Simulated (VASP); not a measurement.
# MgO2 (R-3m) in VASP: a series of runs

Runs on MgO2. Level: r2SCAN. Tasks: single point.

Program: VASP 6.6.1. These are calculated values, not measurements. Logs are shortened: lines on timing, memory, paths and dates and some standing lists are left out, and cuts for length are marked.

### 1 The structure

It takes space group R-3m (No. 166, trigonal). Conventional cell: a = 3.210 Å, b = 3.210 Å, c = 10.482 Å, α = 90.00°, β = 90.00°, γ = 120.00°. Around Mg (site symmetry -3m) lie 6 O at 2.11 Å. Around O (site symmetry 3m) lie 1 O at 1.49 Å.

The cell comes from a database or a generator and needn't be the stable form of this composition.

### 2 Single point, r2SCAN

INCAR

```
SYSTEM = MgO2
PREC = Accurate
ENCUT = 650
EDIFF = 1E-6
ISMEAR = 0
SIGMA = 0.05
LREAL = .FALSE.
LASPH = .TRUE.
NELM = 100
ALGO = Normal
ISIF = 2
LWAVE = .FALSE.
LCHARG = .FALSE.
METAGGA = R2SCAN
LMIXTAU = .TRUE.
NBANDS = 14
ADDGRID = .FALSE.
```

KPOINTS

```
Automatic mesh
0
G
  3 3 3
  0 0 0
```

POSCAR

```
MgO2
1.0
    1.6047610160      0.9265092046      3.4939788749
   -1.6047610160      0.9265092046      3.4939788749
    0.0000000000     -1.8530184092      3.4939788749
Mg O
1 2
Direct
   -0.0073000000      0.0008120000      0.0133860000
    0.5677670000      0.5546040000      0.5878110000
    0.4081100000      0.4159990000      0.4336070000
```

Potentials or basis: VASP PAW PBE potentials, release 64 (Mg, O).

Started as:

```console
$ cat potpaw_PBE.64/Mg/POTCAR potpaw_PBE.64/O/POTCAR > POTCAR
$ mpirun -np 1 vasp_std > vasp.out
```

OUTCAR:

```text
SYSTEM = MgO2
   PREC = Accurate
   ENCUT = 650
   EDIFF = 1E-6
   ISMEAR = 0
   LREAL = .FALSE.
   LASPH = .TRUE.
   NELM = 100
   ISIF = 2
   METAGGA = R2SCAN

 Found     14 irreducible k-points:

 Following reciprocal coordinates:
            Coordinates               Weight
  0.000000  0.000000  0.000000      1.000000
  0.333333 -0.000000  0.000000      2.000000
 -0.000000  0.333333  0.000000      2.000000
  0.000000  0.000000  0.333333      2.000000
  0.333333  0.333333  0.000000      2.000000
 -0.333333 -0.000000 -0.333333      2.000000
   k-points           NKPTS =     14   k-points in BZ     NKDIM =     14   number of bands    NBANDS=     14
   number of dos      NEDOS =    301   number of ions     NIONS =      3
   total plane-waves  NPLWV =  46656
   dimension x,y,z NGX =    36 NGY =   36 NGZ =   36
   dimension x,y,z NGXF=    72 NGYF=   72 NGZF=   72
   ions per type =               1   2
   NGX,Y,Z   is equivalent  to a cutoff of  15.13, 15.13, 15.13 a.u.
   NGXF,Y,Z  is equivalent  to a cutoff of  30.27, 30.27, 30.27 a.u.
 SYSTEM =  MgO2
   PREC   = accura    normal or accurate (medium, high low for compatibility)
   ISTART =      0    job   : 0-new  1-cont  2-samecut
   ICHARG =      2    charge: 1-file 2-atom 10-const
   ISPIN  =      1    spin polarized calculation?
   LNONCOLLINEAR =      F non collinear calculations
   LSORBIT =      F    spin-orbit coupling
   LASPH  =      T    aspherical Exc in radial PAW
   ENCUT  =  650.0 eV  47.77 Ry    6.91 a.u.   8.22  8.22  8.22*2*pi/ulx,y,z
   NELM   =    100;   NELMIN=  2; NELMDL= -5     # of ELM steps
   EDIFF  = 0.1E-05   stopping-criterion for ELM
   LREAL  =      F    real-space projection
   EDIFFG = 0.1E-04   stopping-criterion for IOM
   NSW    =      0    number of steps for IOM
   IBRION =     -1    ionic relax: 0-MD 1-quasi-New 2-CG
   NFREE  =      0    steps in history (QN), initial steepest desc. (CG)
   ISIF   =      2    stress and relaxation
   ISYM   =      2    0-nonsym 1-usesym 2-fastsym
   POTIM  = 0.5000    time-step for ionic-motion
   TEBEG  =    0.0;   TEEND  =   0.0 temperature during run
   PSTRESS=    0.0 pullay stress
   NELECT =      14.0000    total number of electrons
   NUPDOWN=      -1.0000    fix difference up-down
   EMIN   =  10.00;   EMAX   =-10.00  energy-range for DOS
   EFERMI =   0.00;   METHOD = LEGACY
   ISMEAR =     0;   SIGMA  =   0.05  broadening in eV -4-tet -1-fermi 0-gaus
   EFERMI_NEDOS =   21; number of points for ismear=-14 and -15
   IALGO  =     38    algorithm
   IMIX   =      4    mixing-type and parameters
     AMIX     =   0.40;   BMIX     =  1.00
     AMIX_MAG =   1.60;   BMIX_MAG =  1.00
  volume/ion in A,a.u.               =      10.39        70.11
  Fermi-wavevector in a.u.,A,eV,Ry     =   1.253739  2.369222 21.386457  1.571860
  Thomas-Fermi vector in A             =   2.387577
   LORBIT       =      0    0 simple, 1 ext, 2 COOP (PROOUT), +10 PAW based schemes
   METAGGA = R2SCAN    functional components
   LHFCALC =     F    Hartree Fock is set to
   AEXX    =    0.0000 exact exchange contribution
   IVDW    =     0    specifies the selected vdW correction
   LEPSILON=     F    determine dielectric tensor
   LRPA    =     F    only Hartree local field effects (RPA)
 non-spin polarized calculation
 Gauss-broadening in eV      SIGMA  =   0.05
  energy-cutoff  :      650.00
  volume of cell :       31.17
 maximum number of plane-waves:      1197
 NGX is ok and might be reduce to    36
   NGX = 17   NGY = 17   NGZ = 17

 number of electron      14.0000000 magnetization

 Free energy of the ion-electron system (eV)
  ---------------------------------------------------
  ext. energy  EPLUGINS =         0.00000000
  ---------------------------------------------------
  free energy    TOTEN  =       -21.44355306 eV

  energy without entropy =      -21.44355306  energy(sigma->0) =      -21.44355306

 E-fermi :   2.0088     XC(G=0): -10.7667

 val. band max:        1.6938694102   @ k =   0.3333   0.3333   0.3333
 cond. band min:       4.6299143111   @ k =   0.3333   0.3333   0.3333
 fundamental gap:      2.9360449009
 Fermi energy:         2.0087658947

 k-point     1 :       0.0000    0.0000    0.0000
  band No.  band energies     occupation
      1     -19.4595      2.00000
      2     -13.6505      2.00000
      3      -4.9788      2.00000
      4      -0.9494      2.00000
      5      -0.9060      2.00000
      6       0.9435      2.00000
      7       0.9625      2.00000
      8       6.4414      0.00000
      9       7.5361      0.00000
     10      15.2154      0.00000
     11      18.0135      0.00000
     12      18.1929      0.00000
     13      18.2326      0.00000
     14      19.9002      0.00000

 k-point     2 :       0.3333   -0.0000    0.0000
  band No.  band energies     occupation
      1     -19.0278      2.00000
      2     -13.9195      2.00000
      3      -4.4065      2.00000
      4      -2.9335      2.00000
      5      -1.1777      2.00000
      6       0.6109      2.00000
      7       0.7452      2.00000
      8       6.0243      0.00000
      9      10.6459      0.00000
     10      14.2246      0.00000
     11      15.7370      0.00000
     12      17.7656      0.00000
     13      18.6064      0.00000
     14      20.6582      0.00000

 k-point     3 :      -0.0000    0.3333    0.0000
  band No.  band energies     occupation
      1     -19.0402      2.00000
      2     -13.8732      2.00000
      3      -4.4819      2.00000
      4      -3.0272      2.00000
      5      -1.1514      2.00000
      6       0.6153      2.00000
      7       0.8187      2.00000
      8       6.1276      0.00000
      9      10.6726      0.00000
     10      14.1877      0.00000
     11      15.7828      0.00000
     12      17.8701      0.00000
     13      18.3271      0.00000
     14      20.7403      0.00000

 k-point     4 :       0.0000    0.0000    0.3333
  band No.  band energies     occupation
      1     -19.0312      2.00000
      2     -13.9069      2.00000
      3      -4.4276      2.00000
      4      -2.9596      2.00000
      5      -1.1682      2.00000
      6       0.6094      2.00000
      7       0.7680      2.00000
      8       6.0540      0.00000
      9      10.6516      0.00000
     10      14.2149      0.00000
     11      15.7373      0.00000
     12      17.7968      0.00000
     13      18.5266      0.00000
     14      20.6929      0.00000

 k-point     5 :       0.3333    0.3333    0.0000
  band No.  band energies     occupation
      1     -18.9066      2.00000
      2     -14.2441      2.00000
      3      -3.9568      2.00000
      4      -2.4305      2.00000
      5      -1.8351      2.00000
      6       0.0440      2.00000
      7       1.5843      2.00000
      8       5.5755      0.00000
      9      10.6645      0.00000
     10      13.8932      0.00000
     11      15.1680      0.00000
     12      17.4307      0.00000
     13      19.4487      0.00000
     14      21.5278      0.00000

 k-point     6 :      -0.3333   -0.0000   -0.3333
  band No.  band energies     occupation
      1     -18.8967      2.00000
      2     -14.2772      2.00000
      3      -3.8557      2.00000
      4      -2.3921      2.00000
      5      -1.8368      2.00000
      6      -0.0604      2.00000
      7       1.6140      2.00000
      8       5.4797      0.00000
      9      10.6671      0.00000
     10      13.8662      0.00000
     11      15.1659      0.00000
     12      17.5120      0.00000
     13      19.4303      0.00000
     14      21.6313      0.00000

 [... further k-points ...]

------------------------ aborting loop because EDIFF is reached ----------------------------------------

  FORCE on cell =-STRESS in cart. coord.  units (eV):
  Direction    XX          YY          ZZ          XY          YZ          ZX
  --------------------------------------------------------------------------------------
  -------------------------------------------------------------------------------------
  Total       -0.5192043     -0.5395261     -3.0224146     -0.1138400      0.0016746      0.0336783
  in kB      -26.6880720    -27.7326538   -155.3577723     -5.8515916      0.0860790      1.7311300
  external PRESSURE =     -69.9261660 kB  Pullay stress =       0.0000000 kB

 VOLUME and BASIS-vectors are now :
 -----------------------------------------------------------------------------
  energy-cutoff  :      650.00
  volume of cell :       31.17
      direct lattice vectors                 reciprocal lattice vectors
     1.604761016  0.926509205  3.493978875     0.311572873  0.179886682  0.095402218
    -1.604761016  0.926509205  3.493978875    -0.311572873  0.179886682  0.095402218
     0.000000000 -1.853018409  3.493978875     0.000000000 -0.359773364  0.095402218

 POSITION                                       TOTAL-FORCE (eV/Angst)
 -----------------------------------------------------------------------------------
      1.59174      0.89569      3.51808         0.124985     -0.120959     -0.511332
      0.02112     -0.04934      5.97534        -0.171133      0.083128     -1.523479
     -0.01266     -0.03994      4.39443         0.046148      0.037832      2.034811
 -----------------------------------------------------------------------------------
    total drift:                               -0.002019     -0.000695     -0.000021

  FREE ENERGIE OF THE ION-ELECTRON SYSTEM (eV)
  ---------------------------------------------------
  free  energy   TOTEN  =       -21.4435530630 eV

  energy  without entropy=      -21.4435530630  energy(sigma->0) =      -21.44355306
```

Wall time 34 s (1 thread of Intel Xeon 6975P-C (Granite Rapids), shared host); peak memory 0.21 GiB.

These settings aren't checked as converged: the numbers below hold their error.

What came out:

| Property | Result |
| --- | --- |
| Free energy | -21.4436 eV |
| Pressure | -7.0 GPa |
| Largest force | 2.036 eV/Å |
| Band gap on the k mesh | 2.94 eV, direct |

Caveat: the k mesh is coarse (spacing up to 0.78 Å⁻¹), so the values aren't converged; the PAW data sets were made with another functional, which shifts forces and pressure a little; an odd mesh through Γ misses points on the zone boundary, where band edges often lie.

### 3 Single point, r2SCAN

INCAR: that of step 2 with these lines changed.

```diff
@@ -2,3 +2,3 @@
 PREC = Accurate
-ENCUT = 650
+ENCUT = 400
 EDIFF = 1E-6
```

KPOINTS

```
Automatic mesh
0
G
  4 4 4
  0 0 0
```

POSCAR

```
MgO2
1.0
    1.6047610160      0.9265092046      3.4939788749
   -1.6047610160      0.9265092046      3.4939788749
    0.0000000000     -1.8530184092      3.4939788749
Mg O
1 2
Direct
    0.0000000000      0.0000000000      0.0000000000
    0.5712140000      0.5712140000      0.5712140000
    0.4287860000      0.4287860000      0.4287860000
```

Potentials or basis: VASP PAW PBE potentials, release 64 (Mg, O).

Started as:

```console
$ cat potpaw_PBE.64/Mg/POTCAR potpaw_PBE.64/O/POTCAR > POTCAR
$ mpirun -np 1 vasp_std > vasp.out
```

Run time: 20 s. Hardware: 1 thread of Intel Xeon 6975P-C (Granite Rapids), shared host; peak memory 0.16 GiB.

The run converged, but some of its settings lie outside the range that counts as converged, so its numbers aren't taken as properties of the crystal.

What came out:

```yaml
Free_energy: -21.5820 eV
Largest_force: 0.015 eV/Å
Band_gap_on_the_k_mesh: 2.92 eV, direct
```

Caveat: the k mesh is coarse (spacing up to 0.58 Å⁻¹), so the values aren't converged; the cutoff is under 1.25 times the usual one of these potentials, so pressure, stress and relaxed cells hold a basis-set (Pulay) error; the PAW data sets were made with another functional, which shifts forces and pressure a little.

### 4 Single point, r2SCAN

INCAR is that of step 3.

KPOINTS is that of step 3.

POSCAR

```
MgO2
1.0
    1.6047610160      0.9265092046      3.4939788749
   -1.6047610160      0.9265092046      3.4939788749
    0.0000000000     -1.8530184092      3.4939788749
Mg O
1 2
Direct
   -0.0073000000      0.0008120000      0.0133860000
    0.5677670000      0.5546040000      0.5878110000
    0.4081100000      0.4159990000      0.4336070000
```

Started as:

```console
$ cat potpaw_PBE.64/Mg/POTCAR potpaw_PBE.64/O/POTCAR > POTCAR
$ mpirun -np 1 vasp_std > vasp.out
```

Wall time 43 s (1 thread of Intel Xeon 6975P-C (Granite Rapids), shared host); peak memory 0.16 GiB.

These settings aren't checked as converged: the numbers below hold their error.

Results:

* Free energy: -21.4718 eV
* Largest force: 2.074 eV/Å
* Band gap on the k mesh: 2.21 eV, direct

Caveat: the k mesh is coarse (spacing up to 0.58 Å⁻¹), so the values aren't converged; the cutoff is under 1.25 times the usual one of these potentials, so pressure, stress and relaxed cells hold a basis-set (Pulay) error; the PAW data sets were made with another functional, which shifts forces and pressure a little.

### 5 Single point, r2SCAN

INCAR: that of step 4 with these lines changed.

```diff
@@ -2,3 +2,3 @@
 PREC = Accurate
-ENCUT = 400
+ENCUT = 280
 EDIFF = 1E-6
```

KPOINTS

```
Automatic mesh
0
G
  5 5 5
  0 0 0
```

POSCAR

```
MgO2
1.0
    1.6047610160      0.9265092046      3.4939788749
   -1.6047610160      0.9265092046      3.4939788749
    0.0000000000     -1.8530184092      3.4939788749
Mg O
1 2
Direct
    0.0000000000      0.0000000000      0.0000000000
    0.5712140000      0.5712140000      0.5712140000
    0.4287860000      0.4287860000      0.4287860000
```

Started as:

```console
$ cat potpaw_PBE.64/Mg/POTCAR potpaw_PBE.64/O/POTCAR > POTCAR
$ mpirun -np 1 vasp_std > vasp.out
```

It took 15 s on 1 thread of Intel Xeon 6975P-C (Granite Rapids), shared host; peak memory 0.14 GiB.

The run converged, but a check on its numbers failed (symmetry, net force, bounds or a known fault of this set-up), so they aren't taken as properties of the crystal.

Caveat: the k mesh is coarse (spacing up to 0.47 Å⁻¹), so the values aren't converged; the cutoff lies under the usual one of these potentials, so the numbers hold a large basis-set error; the pressure on the cell as given is tens of GPa; the PAW data sets were made with another functional, which shifts forces and pressure a little; an odd mesh through Γ misses points on the zone boundary, where band edges often lie.

### 6 The reference run

An earlier run on the cell as given: functional PBEsol; potentials or basis VASP PAW PBE potentials, release 64 (Mg, O); cutoff 520 eV; k mesh 10 × 10 × 10; occupations fermi-dirac, width 0.05 eV; no spin polarisation.

* Pressure: -5.0 GPa
* Largest force: 0.122 eV/Å
* Band gap on the k mesh: 2.21 eV, direct
